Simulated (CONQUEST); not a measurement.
Crystal: HfS2.

```
Hf S
1.0
     3.63966    0.00000    0.00000
     0.00000    6.05556    0.00000
     0.00000    0.00000    6.30408
Hf S
2 4
Direct
  0.00000 0.00000 0.00000
  0.50000 0.00000 0.50000
  0.00000 0.23605 0.66667
  0.50000 0.23605 0.16667
  0.00000 0.76395 0.33333
  0.50000 0.76395 0.83333
```

The cell is a database's computed one.

Base run:

* Program: CONQUEST 1.3
* Functional: PBE
* Potentials or basis: PseudoDojo NC PBE, SZP, grid cutoff 120 Ha
* k mesh: 5 × 3 × 3
* Occupations: fermi-dirac, width 0.05 eV
* Spin: no spin polarisation

Its results: band gap on the k mesh 1.11 eV; pressure 2.5 GPa; largest force 0.595 eV/Å.

Task: The run is repeated on the same cell with these changes: k mesh from 5 × 3 × 3 to 9 × 6 × 5. What comes out?

Result: Band gap on the k mesh 1.04 eV; pressure 2.4 GPa; largest force 0.601 eV/Å.

Caveats: the atomic basis is small; spin-orbit coupling is left out, which moves the levels of the heavy elements; an odd mesh through Γ misses points on the zone boundary, where band edges often lie; this functional lacks dispersion, which binds the layers, so the pressure and a relaxed spacing across them are unreliable; the basis of atomic orbitals isn't converged, which shifts pressures, moduli and gaps.

Cost: of two timed runs behind this (PBE single point), the shorter took 27 s of wall time and the longer 53 s, on one thread of Intel Xeon Platinum 8488C (Sapphire Rapids). Launch command: `Conquest`. The hosts were shared with other jobs.
